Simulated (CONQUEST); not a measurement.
Runs of CONQUEST 1.3 on CsH. It takes space group Fm-3m (No. 225, cubic). The conventional cell has a = 6.376 Å, b = 6.376 Å, c = 6.376 Å, α = 90.00°, β = 90.00°, γ = 90.00°. Cs (site symmetry m-3m) has 6 H at 3.19 Å as nearest neighbours. H (site symmetry m-3m) has 6 Cs at 3.19 Å as nearest neighbours. 

```tsv
task	level	potentials or basis	spin	cell	k mesh	smearing	other keys	gap on the mesh (eV)	pressure (GPa)	moment (μB)
single point	PBEsol	PseudoDojo NC PBEsol, SZP, grid cutoff 120 Ha	off	as given	4 × 4 × 3	methfessel-paxton of order 2 0.2 eV	-	2.49	(a)	-
band structure	BLYP	PseudoDojo NC LDA, DZP, grid cutoff 80 Ha	collinear, ferrimagnetic start	as given	6 × 6 × 4	fermi-dirac 0.027 eV	several, not listed	-	-	0.00
single point	WC	PseudoDojo NC PBEsol, SZP, grid cutoff 120 Ha	off	volume scaled by 0.96	4 × 4 × 3	fermi-dirac 0.1 eV	-	(b)	0.1	-
single point	BLYP	PseudoDojo NC LDA, DZP, grid cutoff 80 Ha	collinear, ferrimagnetic start	as given	6 × 6 × 4	fermi-dirac 0.027 eV	several, not listed	2.44	1.3	0.00
```

**Question.** Estimate the missing entries.

**Answer.** (a) -0.2; (b) 2.50.

Caveats: spin-orbit coupling is left out, which moves the levels of the heavy elements; the basis of atomic orbitals isn't converged, which shifts pressures, moduli and gaps; the potentials were made for another functional, which shifts forces and pressure (some runs); the atomic basis is small (some runs); an odd mesh through Γ misses points on the zone boundary, where band edges often lie (some runs); the run breaks the cell's symmetry a little (some runs); the box holds several primitive cells, so bands are folded and the points are those of the box's own zone (some runs).

A k mesh can miss the band edges, and the runs leave out spin-orbit coupling on Cs.

Runs at the PBE level aren't shown here.

Wall times: BLYP band structure, 23 s; PBEsol single point, 1.8 min; WC single point, 1.9 min; BLYP single point, 3.5 min. They ran on one thread of AMD EPYC 7R43 (Zen 3). Launch command of the longest: `Conquest`. The times give a sense of scale, and aren't a controlled comparison. The hosts were shared with other jobs, which can slow a run.
